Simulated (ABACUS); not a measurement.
# BP (P6_3mc) in ABACUS: equation of state

Aim: energy against volume of BP in PBE, for its equilibrium volume and stiffness.

Program: ABACUS 3.10.1. These are calculated values, not measurements. Logs are shortened: lines on timing, memory, paths and dates and some standing lists are left out, and cuts for length are marked.

**1. The crystal as given**

It takes space group P6_3mc (No. 186, hexagonal). The conventional cell has a = 3.188 Å, b = 3.188 Å, c = 5.290 Å, α = 90.00°, β = 90.00°, γ = 120.00°. Around P (site symmetry 3m) lie 4 B at 1.96 to 1.98 Å. B (site symmetry 3m) has 4 P at 1.96 to 1.98 Å as nearest neighbours.

Measurements of this composition are mostly on another form, of space group No. 216.

**2. Equation of state, PBE, 10.94 Å³/atom (volume scaled by 0.94)**

Contents of INPUT:

```
INPUT_PARAMETERS
suffix              BP
calculation         scf
basis_type          pw
pseudo_dir          ./
symmetry            1
dft_functional      pbe
ecutwfc             76
pseudo_rcut         10
nspin               1
nbands              12
ks_solver           dav
smearing_method     fd
smearing_sigma      0.00367493
scf_thr             1e-08
scf_nmax            100
mixing_type         broyden
mixing_beta         0.7
cal_force           1
cal_stress          1
kpar                4
```

Contents of STRU:

```
ATOMIC_SPECIES
P 30.9738 P.upf
B 10.8100 B.upf

LATTICE_CONSTANT
1.8897261246

LATTICE_VECTORS
3.1232297073 0.0000000000 0.0000000000
-1.5616148537 2.7047962685 0.0000000000
0.0000000000 0.0000000000 5.1820825441

ATOMIC_POSITIONS
Direct

P
0.0
2
0.3333333333 0.6666666667 0.3745926600 1 1 1
0.6666666667 0.3333333333 0.8745926600 1 1 1

B
0.0
2
0.3333333333 0.6666666667 0.0004073400 1 1 1
0.6666666667 0.3333333333 0.5004073400 1 1 1
```

Contents of KPT:

```
K_POINTS
0
Gamma
10 10 5 0 0 0
```

Potentials or basis: PseudoDojo NC SR 0.4.1 PBE standard, plane waves.

Run with:

```bash
$ OMP_NUM_THREADS=1 mpirun -np 4 abacus > log
```

running log:

```text
ABACUS v3.10.1

               Atomic-orbital Based Ab-initio Computation at UStc

 ------------------------------------------------------------------------------------

 READING GENERAL INFORMATION
                           global_out_dir = OUT.BP/
                           global_in_card = INPUT
                               pseudo_dir = ./
                              orbital_dir =
                                    DSIZE = 4
                                    GSIZE = 1
[... 5 lines left out ...]

 READING ATOM TYPE 1
                               atom label = P
                      L=0, number of zeta = 1
                      L=1, number of zeta = 1
                      L=2, number of zeta = 1
             number of atom for this type = 2

 READING ATOM TYPE 2
                               atom label = B
                      L=0, number of zeta = 1
                      L=1, number of zeta = 1
                      L=2, number of zeta = 1
             number of atom for this type = 2

                        TOTAL ATOM NUMBER = 4
DIRECT COORDINATES
    atom                   x                   y                   z     mag                  vx                  vy                  vz
taud_P1            0.3333333333        0.6666666667        0.3745926600  0.0000        0.0000000000        0.0000000000        0.0000000000
taud_P2            0.6666666667        0.3333333333        0.8745926600  0.0000        0.0000000000        0.0000000000        0.0000000000
taud_B1            0.3333333333        0.6666666667        0.0004073400  0.0000        0.0000000000        0.0000000000        0.0000000000
taud_B2            0.6666666667        0.3333333333        0.5004073400  0.0000        0.0000000000        0.0000000000        0.0000000000

                          Volume (Bohr^3) = 295.42
                             Volume (A^3) = 43.7766

 Lattice vectors: (Cartesian coordinate: in unit of a_0)
             +3.12323                  +0                  +0
             -1.56161             +2.7048                  +0
                   +0                  +0            +5.18208
 Reciprocal vectors: (Cartesian coordinate: in unit of 2 pi/a_0)
            +0.320181           +0.184857                  -0
                   -0           +0.369714                  -0
                   +0                  -0           +0.192973
 The esolver type has been set to : ksdft_pw

                PAO radial cut off (Bohr) = 10

 Read in pseudopotential file is P.upf
                     pseudopotential type = NC
          exchange-correlation functional = PBE
                 nonlocal core correction = 1
                        valence electrons = 5
                                     lmax = 2
                           number of zeta = 2
                     number of projectors = 6
                           L of projector = 0
[... 5 lines left out ...]
                PAO radial cut off (Bohr) = 10

 Read in pseudopotential file is B.upf
                     pseudopotential type = NC
          exchange-correlation functional = PBE
                 nonlocal core correction = 1
                        valence electrons = 3
                                     lmax = 1
                           number of zeta = 2
                     number of projectors = 4
                           L of projector = 0
                           L of projector = 0
                           L of projector = 1
                           L of projector = 1
     initial pseudo atomic orbital number = 16

 SETUP THE ELECTRONS NUMBER
             electron number of element P = 5
       total electron number of element P = 10
             electron number of element B = 3
       total electron number of element B = 6
            AUTOSET number of electrons:  = 16
                           occupied bands = 8
                                   NBANDS = 12
                                   NLOCAL = 36

 SETUP THE PLANE WAVE BASIS
 energy cutoff for charge/potential (unit:Ry) = 304
            fft grid for charge/potential = [ 36, 36, 60 ]
                        fft grid division = [ 1, 1, 1 ]
        big fft grid for charge/potential = [ 36, 36, 60 ]
                                     nbxx = 77760
                                     nrxx = 77760

 SETUP PLANE WAVES FOR CHARGE/POTENTIAL
                    number of plane waves = 26455
                         number of sticks = 745

 PARALLEL PW FOR CHARGE/POTENTIAL
     PROC   COLUMNS(POT)             PW
        1            745          26455
 --------------- sum -------------------
        1            745          26455
                            number of |g| = 1299
                                  max |g| = 27.4939
                                  min |g| = 0

[... 54 lines left out ...]
                                    nspin = 1
                   Input type of k points = Monkhorst-Pack(Gamma)
                                   nkstot = 500
                       right hand lattice = 1
(for reciprocal lattice: )
                             BRAVAIS TYPE = 4
                     BRAVAIS LATTICE NAME = 04. Hexagonal cell
                                    ibrav = 4
                       right hand lattice = 1
(for k-lattice: )
                             BRAVAIS TYPE = 4
                     BRAVAIS LATTICE NAME = 04. Hexagonal cell
                                    ibrav = 4
                       right hand lattice = 1
                        ROTATION MATRICES = 24
                               nkstot_ibz = 42
K-POINTS REDUCTION ACCORDING TO SYMMETRY
     IBZ    DIRECT_X    DIRECT_Y    DIRECT_Z  WEIGHT  ibz2bz
       1  0.00000000  0.00000000  0.00000000  0.0020       0
       2 -0.10000000  0.10000000  0.00000000  0.0120       1
       3 -0.20000000  0.20000000  0.00000000  0.0120       2
       4 -0.30000000  0.30000000  0.00000000  0.0120       3
       5 -0.40000000  0.40000000  0.00000000  0.0120       4
       6  0.50000000  0.50000000  0.00000000  0.0060       5
[... 22 lines left out ...]
      29  0.00000000  0.00000000  0.40000000  0.0040     200
      30 -0.10000000  0.10000000  0.40000000  0.0240     201
[... 12 further k points ...]

                               nkstot now = 42
[... K-POINTS DIRECT COORDINATES: 42 rows ...]

           k-point number in this process = 11
       minimum distributed K point number = 10
[... stars of the k points ...]

[... K-POINTS CARTESIAN COORDINATES: 11 rows ...]

[... K-POINTS DIRECT COORDINATES: 11 rows ...]

 SETUP PLANE WAVES FOR WAVE FUNCTIONS
     energy cutoff for wavefunc (unit:Ry) = 76
              fft grid for wave functions = [ 36, 36, 60 ]
                    number of plane waves = 4645
                         number of sticks = 235

 PARALLEL PW FOR WAVE FUNCTIONS
     PROC   COLUMNS(POT)             PW
        1            235           4645
 --------------- sum -------------------
        1            235           4645

 SETUP NONLOCAL PSEUDOPOTENTIALS IN PLANE WAVE BASIS
 P non-local projectors:
 projector 1 L=0
 projector 2 L=0
 projector 3 L=1
 projector 4 L=1
 projector 5 L=2
 projector 6 L=2
 B non-local projectors:
 projector 1 L=0
 projector 2 L=0
 projector 3 L=1
 projector 4 L=1
      TOTAL NUMBER OF NONLOCAL PROJECTORS = 52

 Init Non-Local PseudoPotential table :
 Init Non-Local-Pseudopotential done.

                                     npwx = 3333

 Make real space PAO into reciprocal space.
       max mesh points in Pseudopotential = 1001
     dq(describe PAO in reciprocal space) = 0.01
                                    max q = 1050

 number of pseudo atomic orbitals for P is 2
WARNING: norm of atomic wavefunction # 2 of atomic type P is 0.999977, renormalized

 number of pseudo atomic orbitals for B is 2
WARNING: norm of atomic wavefunction # 2 of atomic type B is 0.999877, renormalized

 -------------------------------------------
 SELF-CONSISTENT
 -------------------------------------------
                                 init_chg = atomic

 PW ALGORITHM --------------- ION=   1  ELEC=   1--------------------------------

 Density error is 0.36392717374
                          Error Threshold = 0.01
----------------------------------------------------------
     Energy           Rydberg                 eV
----------------------------------------------------------
 E_KohnSham     -39.5040691273       -537.4804343170
 E_Harris       -38.9355008231       -529.7446656781
 E_Fermi        0.7515758717         10.2257143338
----------------------------------------------------------
[... 63 lines left out ...]
 Density error is 1.50540651973e-09
                          Error Threshold = 7.9718533816e-10
----------------------------------------------------------
     Energy           Rydberg                 eV
----------------------------------------------------------
 E_KohnSham     -39.5750374807       -538.4460083006
 E_KS(sigma->0) -39.5750374267       -538.4460075661
 E_Harris       -39.5749890803       -538.4453497799
 E_band         3.9964529183         54.3745314779
 E_one_elec     14.2691818880        194.1421794754
 E_Hartree      2.4560524255         33.4163075732
 E_xc           -13.4630471431       -183.1741535889
 E_Ewald        -42.8372245431       -582.8303402912
 E_entropy(-TS) -0.0000001080        -0.0000014692
 E_descf        0.0000000000         0.0000000000
 E_exx          0.0000000000         0.0000000000
 E_Fermi        0.8022690401         10.9154302741
----------------------------------------------------------

 charge density convergence is achieved
 final etot is -538.4460083 eV
 EFERMI = 10.915430274 eV

 STATE ENERGY(eV) AND OCCUPATIONS    NSPIN == 1
 1/11 kpoint (Cartesian) = 0.0000 0.0000 0.0000 (3333 pws)
       1       -5.92048     0.00400000
       2       -2.44632     0.00400000
       3       0.618560     0.00400000
       4        8.24897     0.00400000
       5        8.24897     0.00400000
       6        10.0060     0.00400000
       7        10.4837     0.00399929
       8        10.4837     0.00399929
       9        13.2627    1.63765e-23
      10        13.2627    1.63765e-23
      11        13.7658    6.98399e-28
      12        14.0173    4.56583e-30
[... 57 lines left out ...]
 6/11 kpoint (Cartesian) = 0.16009 0.27729 0.0000 (3322 pws)
       1       -2.54610      0.0120000
       2       -1.04812      0.0120000
       3        1.58516      0.0120000
       4        2.92580      0.0120000
       5        3.69360      0.0120000
       6        5.87607      0.0120000
       7        5.94311      0.0120000
       8        8.30592      0.0120000
       9        11.5762    2.18545e-08
      10        14.2031    3.33183e-31
      11        14.9760    6.45444e-38
      12        15.3545    3.32910e-41

[... levels at 5 further k points ...]

------------------------------------------------------------------------------------------
 TOTAL-FORCE (eV/Angstrom)
------------------------------------------------------------------------------------------
                        P1         0.0000000000         0.0000000000        -0.0431337367
                        P2         0.0000000000         0.0000000000        -0.0431337367
                        B1         0.0000000000         0.0000000000         0.0431337367
                        B2         0.0000000000         0.0000000000         0.0431337367
------------------------------------------------------------------------------------------

----------------------------------------------------------------
 TOTAL-STRESS (KBAR)
----------------------------------------------------------------
       132.1888731342         0.0000000024         0.0000000000
         0.0000000024       132.1888731221         0.0000000000
        -0.0000000000         0.0000000000       130.7674199852
----------------------------------------------------------------
 TOTAL-PRESSURE: 131.715055 KBAR

 --------------------------------------------
 !FINAL_ETOT_IS -538.4460083006496234 eV
 --------------------------------------------
```

Wall time 6.8 s (4 MPI ranks of Intel Xeon Platinum 8559C (Emerald Rapids), shared host); peak memory 0.36 GiB.

What came out:

```yaml
Free_energy: -538.4460 eV
Pressure: 13.2 GPa
Largest_force: 0.043 eV/Å
Band_gap_on_the_k_mesh: 0.92 eV, indirect (least direct gap 2.78 eV)
```

Caveat: there are fewer bands than atomic start orbitals, so a level may be missed at k points of high symmetry; an odd mesh through Γ misses points on the zone boundary, where band edges often lie.

[end of part 1 of 2]
